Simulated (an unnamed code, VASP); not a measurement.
## TePt: VASP beside the unnamed code

Aim: how closely do two programs agree when they are given the same cell, functional and k mesh? The structure shown comes from an earlier run, which isn't shown and may have moved the atoms alone.

Method: plane waves, with VASP 6.6.1 beside it; LDA, in the unnamed code.

**1. Starting point**

The structure is trigonal, space group R-3m (No. 166). The conventional cell has a = 3.933 Å, b = 3.933 Å, c = 20.065 Å, α = 90.00°, β = 90.00°, γ = 120.00°. Te has 3 Pt at 2.53 Å nearest. Nearest to Pt lie 3 Te at 2.53 Å and 3 Pt at 2.75 Å. Farther neighbours and most contacts between anions are not listed.

**2. The unnamed code: elastic constants, LDA, pair 1**

The unnamed code runs on its default PAW (the set named soft_2) files.

Elastic constants are differences of stresses under small strains, so they test the stress and the mesh.

File input.yaml:

```yaml
crystal:
  lattice:
    - [1.9664826346, 1.1353492785, 6.6884516158]
    - [-1.9664826346, 1.1353492785, 6.6884516158]
    - [0.0, -2.2706985569, 6.6884516158]
  atoms:
    - { symbol: Te, position: [0.5941714757, 0.5941714757, 0.5941714757] }
    - { symbol: Te, position: [0.4058285243, 0.4058285243, 0.4058285243] }
    - { symbol: Pt, position: [0.871915756, 0.871915756, 0.871915756] }
    - { symbol: Pt, position: [0.128084244, 0.128084244, 0.128084244] }
kpoints:
  mp_grid: { grid: [2, 2, 2] }
hamiltonian:
  xc: lda
scf:
  occupations: { method: gaussian, width: 0.1 }
output:
  forces: true
  stress: true
  eigenvalues: true
elastic:
  mode: relaxed_ion
  stencil: two_point
```

Run with:

```console
> dft run input.yaml --threads 4 --pin off --max-ram 8192MiB --backend cpu --events-out ev --progress --plain --runs-dir out
```

Numbers of over 12 decimals in the logs are rounded to 6 here.

The program printed:

```text
Engine: dft, aarch64-unknown-linux-gnu
Pseudopotentials: kind: paw
Pseudopotential: Te, paw, valence charge 16, recommended cutoff 420 eV (normal), Te.paw
Pseudopotential: Pt, paw, valence charge 18, recommended cutoff 420 eV (normal), Pt.paw
Functional definition: SPW92
  exchange = slater_x
  correlation = pw_c
Crystal: 4 atoms, lattice volume = 89.598 Å³
Basis set: ecut = 420 eV, 1751 PW (Γ)
Bands: 41, of which v1, the nominal top of the filled ones, is band 34 counted from 1 (33 counted from 0)
Symmetry: 12 space group operations
Space group: R-3m (ITA 166), of the structure as read, at distance tolerance 4.5e-5 Å
k-points: 4 of 8
Non-local potential: Te, projectors of the file, l = 0: 2, l = 1: 2, l = 2: 2, l = 3: 2
Non-local potential: Pt, projectors of the file, l = 0: 3, l = 1: 2, l = 2: 2, l = 3: 1
PAW form: soft (Blöchl's): semilocal exchange-correlation on the pseudo side does not see the compensation charge
PAW frozen core: Te, regenerated for the run's functional, and the local potential with it (the file was generated under x = pbe(κ = 0.804, μ = 0.219515), c = pbe(β = 0.066725))
PAW frozen core: Pt, regenerated for the run's functional, and the local potential with it (the file was generated under x = pbe(κ = 0.804, μ = 0.219515), c = pbe(β = 0.066725))
PAW one-centre angular grid: Te, 590 points (default); XC on 64 Gauss nodes
PAW one-centre angular grid: Pt, 590 points (default); XC on 64 Gauss nodes
Initial density: superposition of atomic densities (neutral atoms: chi_scale 0, normalization atom), corrected by the library's trained network
Initial wavefunctions: pseudopotential atomic-orbital guess
Functional: x = slater, c = lda
SCF iter   1: F=—  HF=-38146.318308 eV  |F-HF|=—  |Δ(HF+E_count)|=         —  Δρ=9.63e-3  dr2=1.86e-1  ethr=1.77e-3  ⟨swp⟩=6.8  Hψ=665  notcnv=0
preconditioner: auto → LDOS  [insulator: Δε(μ)=0.700 eV  Ē_g=9.176 eV  σ=0.100 eV  W_gap=0.67  n_scr=28 (ndim 8)  ℏωp=22.2 eV  f_vac=0.026  D(μ)=3.86/eV (n_scr^D=28)  ε∞_Penn≈6.8  β→1.0]
SCF iter   2: F=—  HF=-38146.289095 eV  |F-HF|=—  |Δ(HF+E_count)|=   2.92e-2  Δρ=7.53e-3  dr2=8.68e-2  ethr=2.73e-4  ⟨swp⟩=3.0  Hψ=337  notcnv=0  defer=9
SCF iter   3: F=—  HF=-38146.266141 eV  |F-HF|=—  |Δ(HF+E_count)|=   2.30e-2  Δρ=1.37e-3  dr2=3.52e-3  ethr=1.28e-4  ⟨swp⟩=2.0  Hψ=278  notcnv=0  defer=9
SCF iter   4: F=—  HF=-38146.265253 eV  |F-HF|=—  |Δ(HF+E_count)|=   8.89e-4  Δρ=4.05e-4  dr2=1.57e-4  ethr=5.18e-6  ⟨swp⟩=2.0  Hψ=240  notcnv=0  defer=9
SCF iter   5: F=—  HF=-38146.265230 eV  |F-HF|=—  |Δ(HF+E_count)|=   2.27e-5  Δρ=1.58e-4  dr2=2.69e-5  ethr=2.31e-7  ⟨swp⟩=2.5  Hψ=255  notcnv=0  defer=9
SCF iter   6: F=—  HF=-38146.265198 eV  |F-HF|=—  |Δ(HF+E_count)|=   3.18e-5  Δρ=7.41e-5  dr2=1.07e-5  ethr=3.96e-8  ⟨swp⟩=2.0  Hψ=240  notcnv=0  defer=9
SCF iter   7: F=—  HF=-38146.265197 eV  |F-HF|=—  |Δ(HF+E_count)|=   9.27e-7  Δρ=2.91e-5  dr2=1.59e-6  ethr=1.58e-8  ⟨swp⟩=2.5  Hψ=212  notcnv=0  defer=9
SCF iter   8: F=—  HF=-38146.265257 eV  |F-HF|=—  |Δ(HF+E_count)|=   5.94e-5  Δρ=1.34e-5  dr2=3.67e-7  ethr=2.33e-9  ⟨swp⟩=2.2  Hψ=210  notcnv=0  defer=9
SCF iter   9: F=—  HF=-38146.265257 eV  |F-HF|=—  |Δ(HF+E_count)|=   6.94e-8  Δρ=3.14e-6  dr2=1.17e-8  ethr=5.40e-10  ⟨swp⟩=2.2  Hψ=214  notcnv=0  defer=9
SCF iter  10: F=—  HF=-38146.265257 eV  |F-HF|=—  |Δ(HF+E_count)|=   2.00e-9  Δρ=8.52e-7  dr2=4.38e-10  ethr=1.72e-11  ⟨swp⟩=3.0  Hψ=280  notcnv=0  defer=9
SCF iter  11: F=—  HF=-38146.265257 eV  |F-HF|=—  |Δ(HF+E_count)|=  1.89e-10  Δρ=1.91e-7  dr2=1.91e-11  ethr=6.44e-13 (applied; sched 1.00e-12)  ⟨swp⟩=2.0  Hψ=216  notcnv=0  defer=9
SCF iter  12: F=—  HF=-38146.265257 eV  |F-HF|=—  |Δ(HF+E_count)|=    0.00e0  Δρ=3.88e-8  dr2=1.50e-12  ethr=2.81e-14 (applied; sched 1.00e-12)  ⟨swp⟩=2.0  Hψ=205  notcnv=0  defer=9
SCF iter  13: F=—  HF=-38146.265257 eV  |F-HF|=—  |Δ(HF+E_count)|=  7.28e-12  Δρ=1.37e-8  dr2=3.38e-13  ethr=2.20e-15 (applied; sched 1.00e-12)  ⟨swp⟩=2.0  Hψ=257  notcnv=0  defer=9
SCF iter  14: F=-38146.265257 eV  HF=-38146.265257 eV  |F-HF|=7.28e-12  |Δ(HF+E_count)|=  7.28e-12  Δρ=4.19e-9  dr2=1.58e-14  ethr=1.00e-12  ⟨swp⟩=9.8  Hψ=629  notcnv=0
SCF 1 converged in 14 iterations: F = -38146.265257 eV  dr2 = 1.58e-14
  greatest PAW one-centre occupation: 1.000 electrons in one spin orbital (limit 2), on the Pt atom at site 3 (counted from 0), in its partial waves of l = 0
relax step   1: F+E_penalty+E_count = -38146.26525670 eV  Δ(F+E_penalty+E_count) = +0.000e0 eV  max|allowed force component| = 2.645e-4 eV/Å  Δτ_max = 0.0000 Å  (14 SCF iters, accepted)
[...]
relax step   2: F+E_penalty+E_count = -38146.26527996 eV  Δ(F+E_penalty+E_count) = -3.212e-5 eV  max|allowed force component| = 2.542e-4 eV/Å  Δτ_max = 0.0024 Å  (10 SCF iters, accepted)
[...]
relax step   3: F+E_penalty+E_count = -38146.26527997 eV  Δ(F+E_penalty+E_count) = -6.454e-9 eV  max|allowed force component| = 1.919e-5 eV/Å  Δτ_max = 0.0000 Å  (7 SCF iters, accepted)
iter 1 solved again at ethr=1.00e-12 eV; its pass at ethr=3.10e-3 eV (dr2=1.12e-12 eV) is discarded
SCF iter   1: F=—  HF=-38146.265280 eV  |F-HF|=—  |Δ(HF+E_count)|=         —  Δρ=3.54e-9  dr2=2.02e-14  ethr=1.00e-12  ⟨swp⟩=2.7  Hψ=1075  notcnv=0
SCF iter   2: F=-38146.265280 eV  HF=-38146.265280 eV  |F-HF|=0.00e0  |Δ(HF+E_count)|=  1.46e-11  Δρ=2.12e-9  dr2=4.97e-15  ethr=1.00e-12  ⟨swp⟩=4.8  Hψ=790  notcnv=0
SCF 35 converged in 2 iterations: F = -38146.265280 eV  dr2 = 4.97e-15
SCF converged after 10 iterations
Free energy (F): -38146.265257 eV
Harris-Foulkes:  -38146.265257 eV  (|F-HF|=1.46e-11)
Internal energy: -38146.245974 eV  (E = F + TS)
E sigma→0 (E₀):  -38146.255615 eV
Entropy (-TS):   -0.019283 eV (-4.821 meV/atom)
Fermi energy:    14.888468 eV
--- Per-component energies (eV) ---
  E_band       = -937.219798
  E_kinetic    = 1647.808272
  E_local      = -7210.575381  (includes V_loc(G=0)·N_el)
  E_nonlocal   = -196.605631
  E_hartree    = 3500.313277
  E_xc         = -771.878237
  E_vxc        = -819.729997  (∫ρ·V_xc dr)
  E_paw        = -27377.558252  (= ΣΔE_a)
  E_vpaw       = -1358.743461  (= ΣTr[D̂ρ^β])
  E_aug_tail   = -0.000155  (compensation charges beyond the density's cutoff)
  E_ewald      = -7740.034927
  E_core_change = 2.285061  (= ΣΔE_core)
  E_smearing   = -0.019283  (= −TS)
  E_closure    = 0.000000  (closes the sum)
  Σ components = -38146.265257   (vs F -38146.265257, Δ=0.00e0)
--- Forces (eV/Å), atoms counted from 1 ---
  atom   1  Te    -0.00000000    -0.00000000     0.00000128
  atom   2  Te     0.00000000     0.00000000    -0.00000128
  atom   3  Pt    -0.00000000     0.00000000    -0.00000279
  atom   4  Pt     0.00000000    -0.00000000     0.00000279
  max |Σ_I F_I| component: 5.20e-18 eV/Å
--- Stress (GPa, compression-positive) ---
        0.008142      -0.000000       0.000000
       -0.000000       0.008142      -0.000000
        0.000000      -0.000000      -0.000670
  P = ⅓ Tr σ = 0.0052 GPa (0.052 kbar)
--- Band table (eV) ---
  k-point 0: bands = [... 30 lower, 12.5721, 15.5017, 15.5017, 15.5110, 16.1273, 17.5860, 17.5860, 19.0632, ... 3 higher]
  k-point 1: bands = [... 30 lower, 11.7715, 12.3229, 12.5438, 13.3303, 14.8580, 16.0815, 16.6304, 18.4564, ... 3 higher]
  k-point 2: bands = [... 30 lower, 11.7705, 12.3388, 12.8060, 13.3675, 13.3912, 17.0229, 18.2514, 19.3037, ... 3 higher]
  k-point 3: bands = [... 30 lower, 12.6150, 13.1260, 15.9199, 15.9199, 16.8390, 16.8390, 18.1192, 19.0671, ... 3 higher]
--- Elastic constants: 3 strain directions × 2 members + reference (group order 12) ---
  dense FFT box of the reference and of every strained cell: 48×48×48
  strains applied: 11, 33, 23; error gains: componentwise 1.00 (the most a stress slope's error grows in a printed constant), spectral 1.41 (1 for all six strains in a standard setting)
  reference relaxed by the batch: 5 steps; max|allowed force component| 2.64e-4 eV/Å at the deck's positions, 2.77e-6 at the last accepted step, 2.79e-6 by the solve of record
  largest displacement 1.8e-5 Å; the constants are those of the deck's cell at these positions:
  atoms:
    - { symbol: Te, position: [0.594172, 0.594172, 0.594172] }
    - { symbol: Te, position: [0.405828, 0.405828, 0.405828] }
    - { symbol: Pt, position: [0.871916, 0.871916, 0.871916] }
    - { symbol: Pt, position: [0.128084, 0.128084, 0.128084] }
  C = ∂σ_k/∂η_j (tension-positive GPa; Voigt order 11 22 33 23 13 12):
       234.245     75.623     36.750      6.935      0.000      0.000
        75.623    234.245     36.750     -6.935      0.000      0.000
        36.847     36.847     76.047      0.000      0.000      0.000
         6.926     -6.926      0.000    -24.281      0.000      0.000
        -0.000      0.000     -0.000      0.000    -24.281      6.926
        -0.000      0.000     -0.000      0.000      6.935     79.311
  reference stress σ⁰ (GPa):     -0.008     -0.008      0.001      0.000     -0.000      0.000
  C* (energy form; C + prestress term) asymmetry max|C*_kj − C*_jk| = 1.057e-1 GPa — a small one proves nothing (zero by symmetry where the batch's group is 432, −43m or m−3m); a large one is finite-difference/SCF noise where every solve meets its electron count
  moduli (Voigt/Reuss/Hill, GPa): K = 93.66/66.26/79.96   G = 32.50/-173.53/-70.51   E = -299.59   ν = 1.124
  mechanically stable: NO (min eigenvalue of sym C = -24.81 GPa)
  the cell is mechanically unstable, and its weakest contacts join parallel layers: if it is meant as a slab among its images, read the layer's verdict in place of the crystal's
  the layer in its plane, per area (N/m: the tensor there times 6.6885 Å, the cell's volume per area; the error gains are the tensor's), 1 along (0.500, 0.866, -0.000), 2 along (-0.866, 0.500, -0.000):
    C11 = 156.67   C22 = 156.67   C12 = 50.58   C66 = 53.05   C16 = 0.00   C26 = -0.00
  moduli of the layer (Voigt/Reuss/Hill, N/m): K = 103.63/103.63/103.63   G = 53.05/53.05/53.05   E = 140.34   ν = 0.323
  mechanically stable in its plane: yes (min eigenvalue of those constants = 53.05 N/m; a buckling out of the plane is not judged)
  strain η (Voigt 11):  stress-route row diagonal C_11 = 234.24 GPa, energy-path curvature d²(F+E_count+ΔE)/dδ²/Ω₀ = 233.71 GPa
         δ    σ_11 (GPa)             F (eV)   n_scf  n_hpsi   n_pw
    -2.000e-3      -0.4783      -38146.2649852       2    1995   1794   relax 5 steps, max|allowed force component| 4.50e-5 eV/Å
     2.000e-3       0.4587      -38146.2650356       2    1982   1806   relax 5 steps, max|allowed force component| 1.36e-6 eV/Å
  strain η (Voigt 33):  stress-route row diagonal C_33 = 76.05 GPa, energy-path curvature d²(F+E_count+ΔE)/dδ²/Ω₀ = 75.95 GPa
         δ    σ_33 (GPa)             F (eV)   n_scf  n_hpsi   n_pw
    -2.000e-3      -0.1533      -38146.2651608       2    1322   1798   relax 3 steps, max|allowed force component| 1.43e-7 eV/Å
     2.000e-3       0.1508      -38146.2651697       2    1335   1810   relax 3 steps, max|allowed force component| 9.62e-7 eV/Å
  strain η (Voigt 23):  stress-route row diagonal C_44 = -24.28 GPa, energy-path curvature d²(F+E_count+ΔE)/dδ²/Ω₀ = -24.57 GPa
         δ    σ_23 (GPa)             F (eV)   n_scf  n_hpsi   n_pw
    -2.000e-3       0.0480      -38146.2652859       2    1994   1804   relax 4 steps, max|allowed force component| 4.90e-5 eV/Å
     2.000e-3      -0.0491      -38146.2652800       2    1961   1804   relax 3 steps, max|allowed force component| 1.92e-5 eV/Å
```

It took 22 s on 4 threads of Arm Neoverse N1, shared host; peak memory 0.41 GiB.

In the SCF lines HF is the Harris–Foulkes energy and dr2 the Hartree energy of the density residual, in eV; the loop may stop once dr2 is under the threshold and the program's other checks hold. Hψ counts applications of the Hamiltonian.

(Continued in part 2 of 3.)

[Lines on the potential files, build, host, timing and source positions are cut from VASP's logs without a mark.]

[Logs are printed without paths, hosts, clocks, repeated set-up lines and the standing remarks that a program may print on its own settings, such as how far it seeks lower states.]

[Hosts, paths, dates, database ids (printed as entryN), source tags and the programs' standing remarks are cut or masked in the printed files.]

[VASP runs that did not converge can be left out without a line of their own.]
